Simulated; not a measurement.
Relaxed bulk SnS:

```cif
data_structure
_symmetry_space_group_name_H-M 'P 1'
_symmetry_Int_Tables_number 1
_cell_length_a 4.1368
_cell_length_b 4.1368
_cell_length_c 4.1368
_cell_angle_alpha 60.000
_cell_angle_beta 60.000
_cell_angle_gamma 60.000
_cell_volume 50.06
loop_
_atom_site_label
_atom_site_type_symbol
_atom_site_fract_x
_atom_site_fract_y
_atom_site_fract_z
_atom_site_occupancy
Sn1 Sn 0.50000 0.50000 0.50000 1
S1 S 0.00000 0.00000 0.00000 1
```

Miller indices refer to the conventional cell of Fm-3m (No. 225), a = 5.850 Å, b = 5.850 Å, c = 5.850 Å, α = 90.00°, β = 90.00°, γ = 90.00°. The bulk's gap is 0.00 eV.

The (111) slab of 8 planes, 11.8 Å thick with 15 Å of vacuum as cut; outer planes S (top) and Sn (bottom).

The calculation used DFT PBE, scalar-relativistic, plane waves, PAW. Cutoff 420 eV; k points 9×9×1 on the computed 8-atom cell (Γ-centred); Gaussian smearing, width 0.05 eV; no spin polarisation. A dipole correction removes the field between periodic images along c.

The slab's middle planes relax by over 3 % too, so it holds no bulk-like region.

Results for the relaxed slab:

| Item | Value |
| --- | --- |
| Surface energy (mean of both faces) | 0.46 J/m² |
| Gap of the slab on the mesh | none (metal or semimetal) |
| Work function | 5.95 eV (top), 3.41 eV (bottom) |
| Dipole of the slab along +c, per cell | -0.21 e·Å |

Relaxation lowers the energy by 0.587 J/m² a face; the largest move is 0.672 Å.

```tsv
plane (bottom to top)	atoms	spacing to next, bulk (Å)	relaxed (Å)	change (%)
1	Sn	1.689	1.316	-22.1
2	S	1.689	2.347	+39.0
3	Sn	1.689	1.323	-21.7
4	S	1.689	2.371	+40.4
5	Sn	1.689	1.316	-22.1
6	S	1.689	2.394	+41.7
7	Sn	1.689	1.252	-25.9
8	S
```

The smearing is narrow for a metal on this mesh.

The reference crystal is the rock-salt form of SnS, which isn't its usual structure. Closed-shell ions balance this formula, and semilocal functionals make gaps too small, so «metal» can mean here that the functional has closed a real gap.

Wall-clock times, where recorded: PBE cell relaxation (2 atoms), 6.7 s on one thread of Arm Neoverse V1; PBE single point (2 runs, 2 to 8 atoms), 6.6 to 35 s each on one thread of Arm Neoverse V2; PBE relaxation (8 atoms), 3.6 min on one thread of Arm Neoverse V2. Launch command of the longest: `dft run input.yaml --threads 1 --pin off --max-ram 2560MiB --backend cpu --events-out ev --progress --plain --runs-dir out`. This isn't a like-for-like benchmark. The hosts were shared, so the times are rough. The program was a development build.
